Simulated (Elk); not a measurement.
## Core levels of Yb

```xyz
1
Lattice="0.0000 2.7246 2.7246 2.7246 0.0000 2.7246 2.7246 2.7246 0.0000" Properties=species:S:1:pos:R:3 pbc="T T T"
Yb    0.0000    0.0000    0.0000
```

The cell is the one relaxed in the Materials Project (mp-162), not relaxed further here; entries there can be hypothetical.

Where the f shell is localised, expect the real compound to differ from this run without U.

Computed with DFT, PBE, all-electron APW+lo, Dirac cores, scalar-relativistic bands (Elk 11.2.3 with local patches).

Sampling and basis: a Γ-centred 10×10×10 k mesh, Fermi–Dirac smearing of 0.0816 eV, R·Kmax = 8 on the mean sphere radius, lmax = 10, no spin polarisation; no run of a second program bears this one out, and levels, gaps and moments can depend on Elk's basis and start.

Levels are Kohn–Sham eigenvalues in eV below the Fermi level. Cores are solved by the Dirac equation on point nuclei, without Breit or QED terms; the bands are scalar-relativistic. These are initial-state values: measured binding energies are usually larger (except deep s levels of the heaviest atoms), while splittings and shifts carry over better.

(1) List the core levels of Yb.

(2) What are the spin–orbit splittings of the core shells of Yb?

Shifts from these values (positive: deeper below the Fermi level) under changes of the run:

| change | Yb 1s (eV) | Yb 4d5/2 (eV) |
| --- | --- | --- |
| volume scaled by 1.03 | 0.00 | -0.01 |
| functional PBEsol | -23.67 | ? |
| functional LDA | -53.94 | ? |

(3) What belongs in the row "functional LDA", column "Yb 4d5/2 (eV)"?

(4) Give the missing entry: row "functional PBEsol", column "Yb 4d5/2 (eV)".

Answers

(1) 1s 61167.0, 2s 10355.0, 2p1/2 9875.6, 2p3/2 8828.5, 3s 2332.3, 3p1/2 2121.0, 3p3/2 1898.75, 3d3/2 1539.65, 3d5/2 1491.09, 4s 457.03, 4p1/2 371.55, 4p3/2 321.21, 4d3/2 180.77, 4d5/2 171.60.

(2) 2p 1047.1 eV, 3p 222.2 eV, 3d 48.6 eV, 4p 50.3 eV, 4d 9.2 eV.

(3) -0.39.

(4) -0.18.

Cost: 4 timed runs behind this took 21 to 46 s of wall time each, on one thread (processor not recorded).
